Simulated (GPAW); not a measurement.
## TmMg in GPAW: convergence with k mesh

Input of the first run (k mesh 2 × 2 × 2); the others differ in this setting and in those tied to it:

run.py

```python
from ase import Atoms
from ase.dft.bandgap import bandgap
from ase.io import write
from ase.units import GPa
from gpaw import GPAW, PW

atoms = Atoms(['Tm', 'Mg'],
              cell=[[3.749, 0.0, 0.0],
                    [0.0, 3.749, 0.0],
                    [0.0, 0.0, 3.749]],
              scaled_positions=[[0.5, 0.5, 0.5],
                                [0.0, 0.0, 0.0]],
              pbc=True)
atoms.set_initial_magnetic_moments([2.0, 0.0])

calc = GPAW(mode=PW(800),
            xc='PBE',
            kpts={'size': (2, 2, 2), 'gamma': True},
            occupations={'name': 'fermi-dirac', 'width': 0.05},
            nbands=31,
            convergence={'density': 1e-05, 'energy': 1e-05},
            maxiter=100,
            txt='gpaw.txt')
atoms.calc = calc
energy = atoms.get_potential_energy()
forces = atoms.get_forces()
stress = atoms.get_stress()
calc.write('gs.gpw')
write('result.traj', atoms)
print(f'Energy: {energy:.6f} eV')
print('Forces (eV/A):')
print(forces.round(4))
print('Stress (GPa):', (stress / GPa).round(3))
print('Moments:', calc.get_magnetic_moments().round(3))
print('Fermi level:', round(calc.get_fermi_level(), 4), 'eV')
print(f'Gap: {bandgap(calc)[0]:.4f} eV, direct: {bandgap(calc, direct=True)[0]:.4f} eV')
```

Potentials or basis: GPAW PAW data sets (gpaw-data 1.2.1), pw.

The run is started by

```console
$ OMP_NUM_THREADS=1 python run.py
```

Hardware: 1 thread of Arm Neoverse V1 (shared host).

| k mesh | energy less the tightest run, at zero smearing (meV/atom) | pressure (GPa) | largest site moment (μB) | SCF cycles | CPU time (s) | peak memory (GiB) |
| --- | --- | --- | --- | --- | --- | --- |
| 2 × 2 × 2 | -28.81 | 1.37 | 1.24 | 26 | 36 | 0.2 |
| 3 × 3 × 3 | 88.81 | 2.13 | 1.32 | 25 | 35 | 0.2 |
| 4 × 4 × 4 | 51.87 | 3.43 | 1.18 | 25 | 69 | 0.21 |
| 5 × 5 × 5 | -12.70 | 3.63 | 1.23 | 20 | 58 | 0.21 |
| 6 × 6 × 6 | -0.82 | 3.53 | 1.23 | 21 | 110 | 0.25 |
| 7 × 7 × 7 | -0.01 | 3.61 | 1.23 | 21 | 110 | 0.25 |
| 8 × 8 × 8 | 1.61 | 3.51 | 1.23 | 20 | 180 | 0.3 |
| 10 × 10 × 10 | 0.00 | 3.54 | 1.23 | 21 | 300 | 0.37 |

Against the tightest run, the pressure stays within 0.1 GPa from 5 × 5 × 5 on; the largest site moment stays within 0.02 μB from 5 × 5 × 5 on. Not settled before the last step: the energy (to 1 meV/atom). Meshes of other sizes hit other points, so gaps and Fermi surfaces needn't settle smoothly. The tightest run that finished is the yardstick and may itself not be fully converged.

Caveat, for the tightest run too: one-centre terms of the f shell are cut off; the magnetic or orbital state may not be the lowest; spin-orbit coupling is left out, which moves the levels of the heavy elements; without U or exact exchange the f levels are misplaced, which can close gaps and shift moments and volumes. The state reached can hang on the start; a lower one may exist.
